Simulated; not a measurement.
## Structures of HgS: which is lowest?

Plane-wave DFT with scalar-relativistic PAW potentials, cutoff 500 eV, Γ-centred meshes chosen by cell and gap, Gaussian smearing with energies taken to zero width. Every cell was relaxed (cell and atoms) in a run of its own, within the symmetry of its start. Functional: r2SCAN.

Relaxed structures (starts from databases or built by putting these elements on another compound's sites):
A. F-43m, 2 atoms in the computed cell, a = 5.927 Å; sites (symmetry × multiplicity) Hg -43m × 4, S -43m × 4; start: database
B. P3_221, 6 atoms in the computed cell, a = 4.265 Å, c = 9.628 Å; sites (symmetry × multiplicity) Hg .2. × 3, S .2. × 3; start: database

**Question.** Rank them by energy. Could pressure change the order?

**Answer.**
| structure | group | E − E(lowest) (meV/atom) | V (Å³/atom) | gap on mesh (eV) |
| --- | --- | --- | --- | --- |
| B | P3_221 | 0.0 | 25.28 | 1.91 |
| A | F-43m | 31 | 26.03 | 0.00 |

B is lowest, 31 meV/atom under A. The lowest is also the densest of these, so pressure wouldn't bring one of the others in at first order. Other structures may lie lower than all of these, and vibrations aren't counted.

Spin-orbit coupling is left out, which matters for the bands of heavy elements.

Run times: of two timed runs behind this (r2SCAN cell relaxation; inputs of 2 to 6 atoms), the shorter took 78 s of wall time and the longer 4.3 min, on one thread of Intel Xeon Platinum 8488C (Sapphire Rapids), where recorded. Some hosts were shared, so the times are rough. The program was a development build.
